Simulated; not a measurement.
**CrPdO2 (delafossite): electronic structure**

What is the electronic structure of CrPdO2 (delafossite) at the cell found before? The cell was built by placing the elements on the sites of a structure type; the runs don't test whether it is the stable form.

Computed with an electronic-structure code (DFT PBE+U (U_eff = 3.7 eV on Cr 3d), scalar-relativistic, plane waves, PAW, unless a step's input says otherwise).

1 further run of the same task is left out (it didn't finish). Runs told in other sessions of the task aren't counted.

The structure is trigonal, space group R-3m (No. 166). Conventional cell: a = 2.998 Å, b = 2.998 Å, c = 18.114 Å, α = 90.00°, β = 90.00°, γ = 120.00°. Pd (site symmetry -3m) has 2 O at 2.02 Å in its first shell of neighbours. Around Cr (site symmetry -3m) lie 6 O at 2.00 Å. O (site symmetry 3m) has 3 Cr at 2.00 Å and 1 Pd at 2.02 Å in its first shell of neighbours.

Coordinates:

```cif
data_structure
_symmetry_space_group_name_H-M 'P 1'
_symmetry_Int_Tables_number 1
_cell_length_a 6.2812
_cell_length_b 6.2812
_cell_length_c 6.2812
_cell_angle_alpha 27.615
_cell_angle_beta 27.615
_cell_angle_gamma 27.615
_cell_volume 47.00
loop_
_atom_site_label
_atom_site_type_symbol
_atom_site_fract_x
_atom_site_fract_y
_atom_site_fract_z
_atom_site_occupancy
Pd1 Pd 0.00000 0.00000 0.00000 1
Cr1 Cr 0.50000 0.50000 0.50000 1
O1 O 0.11132 0.11132 0.11132 1
O2 O 0.88868 0.88868 0.88868 1
```

Starting moments: Pd -0.09; Cr 2.75 μB.

```
                     quantity                                                                      value
                     pressure                                                                   0.02 GPa
                          gap                                                               none (metal)
    states at the Fermi level  about 0.89 (mean within 0.5 eV; 0.57 at the level itself) per eV per cell
      spin moments in spheres                                                       Pd -0.08; Cr 2.50 μB
                Bader charges                                              Pd +0.44; Cr +1.81; O -1.12 e
highest ELF outside the cores                                                   0.87, about 0.7 Å from O
```

**Reading.** Only this one magnetic order is considered here. It comes out metallic; the largest share of the states at the Fermi level is Pd 4d (75 % of the projected weight). The Bader partition leaves Cr most positive, at +1.81 e. Against the measured lattice constant a of CrPdO2, 2.9228 Å (300 K; powder; “Magnetic structure of the conductive triangular-lattice antiferromagnet PdCrO2”, 2014, arxiv:1403.2804), the calculated 2.998 Å is off by +2.6 %. 2 values of this kind are on record (2.9228 to 2.923 Å); this one was drawn at random, those with a stated uncertainty first. 1 more, off the median of the measured values, is set aside. The calculation is for 0 K without zero-point motion. Measured lattice constant c of CrPdO2: 18.093 Å (300 K; powder; “Magnetic structure of the conductive triangular-lattice antiferromagnet PdCrO2”, 2014, arxiv:1403.2804). This calculation gives 18.114 Å (+0.1 %). 3 values of this kind are on record (18.028 to 18.093 Å); this one was drawn at random among those near their median, those with a stated uncertainty first. With a Hubbard U or exact exchange the result depends on the state in which the open shell ends, and a lower one can't be excluded.

**Question.** Which input and command would start the first run of this session?

The input that was used; it is not the only one that fits:

File input.yaml:

```yaml
crystal:
  lattice:
    - [1.4990616761, 0.8654836622, 6.0379595196]
    - [-1.4990616761, 0.8654836622, 6.0379595196]
    - [0.0, -1.7309673245, 6.0379595196]
  atoms:
    - { symbol: Pd, position: [0.0, 0.0, 0.0], spin: -0.09 }
    - { symbol: Cr, position: [0.5, 0.5, 0.5], spin: 2.75 }
    - { symbol: O, position: [0.1113206501, 0.1113206501, 0.1113206501] }
    - { symbol: O, position: [0.8886793499, 0.8886793499, 0.8886793499] }
basis:
  ecutwfc: 420
  ecutrho_ratio: 4
kpoints:
  mp_grid: { grid: [12, 12, 12] }
  band_path:
    path:
      - [[0.0, 0.0, 0.0], [0.5, 0.5, 0.5], [0.81963568, 0.18036432, 0.5]]
      - [[0.5, -0.18036432, 0.18036432], [0.5, 0.0, 0.0], [0.0, 0.0, 0.0], [0.34018216, -0.34018216, 0.0]]
      - [[0.65981784, 0.0, 0.34018216], [0.5, 0.0, 0.5], [0.0, 0.0, 0.0]]
    npoints: 14
hamiltonian:
  xc: pbe
  hubbard: { sites: [{ species: Cr, l: d, u_eff: 3.7 }] }
scf:
  occupations: { method: gaussian, width: 0.05 }
  lower_state_search: "off"
  n_extra_bands: 18
output:
  forces: true
  stress: true
  eigenvalues: true
  populations: true
  hubbard: { sites: [{ species: Cr, l: d }] }
  dos: { projected: true, de: 0.02, nscf_kmesh: { grid: [18, 18, 18] } }
  bader: true
  write_density: true
  write_potential: true
  elf: true
  volumetric_format: npy
magnetization:
  spin_polarized: true
checkpoint:
  read: start.run
  write: ck
  compress: false
  write_wavefunctions: false
  write_every: 100000
```

The run starts from a saved state of the same cell, the folder start.run.

Launch:

```sh
$ dft run input.yaml --threads 2 --pin off --max-ram 2662MiB --backend cpu --events-out ev --progress --plain --runs-dir out
```

Time and hardware: the run behind this (4 atoms in its input, 2 SCF iterations) took 71 s of wall time on 2 threads of Arm Neoverse V2, with a peak memory of 1.5 GiB. The host was shared with other jobs. The program was a development build.
